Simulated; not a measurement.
Crystal: TiSi.

```
Ti Si
1.0
     1.81618   -2.11762    0.00000
     1.81618    2.11762    0.00000
     0.00000    0.00000    3.80393
Ti Si
1 1
Direct
  0.50000 0.50000 0.00000
  0.00000 0.00000 0.50000
```

The cell comes from a database or a generator and needn't be the stable form of this composition.

Program: an electronic-structure code. Alike in all runs: potentials or basis built-in PAW; no spin polarisation; cell as given; k mesh 6 × 6 × 4; smearing fermi-dirac 0.05 eV; the mesh is coarse, so values aren't converged.

Task: Order these runs on this cell by their pressure, lowest first.
A. level RPBE; cutoff (eV) 420; points for each segment of the path 14
B. level BLYP; cutoff (eV) 420; points for each segment of the path 14
C. level r2SCAN; cutoff (eV) 500; points for each segment of the path 14
D. level LDA; cutoff (eV) 420; points for each segment of the path 14
E. level r2SCAN0; cutoff (eV) 500

Result: D (-8.0 GPa), E (-3.7 GPa), C (-1.8 GPa), A (2.9 GPa), B (6.1 GPa).

Caveats: all runs use coarse meshes; the PAW data sets come from PBE, with cores solved anew for the run's functional, which leaves a small shift of forces and pressure; the thresholds are loose for stress (some runs).

Runs at the PBE level aren't shown here.

Wall-clock times with 2 atoms in the input: BLYP band structure, 1.5 s; RPBE band structure, 1.5 s; LDA band structure, 1.8 s; r2SCAN band structure, 3.2 s; r2SCAN0 single point, 31 s. They ran on 2 threads of Arm Neoverse V1. Each time covers all that its run computed. The hosts were shared, so the times are rough. The program was a development build.
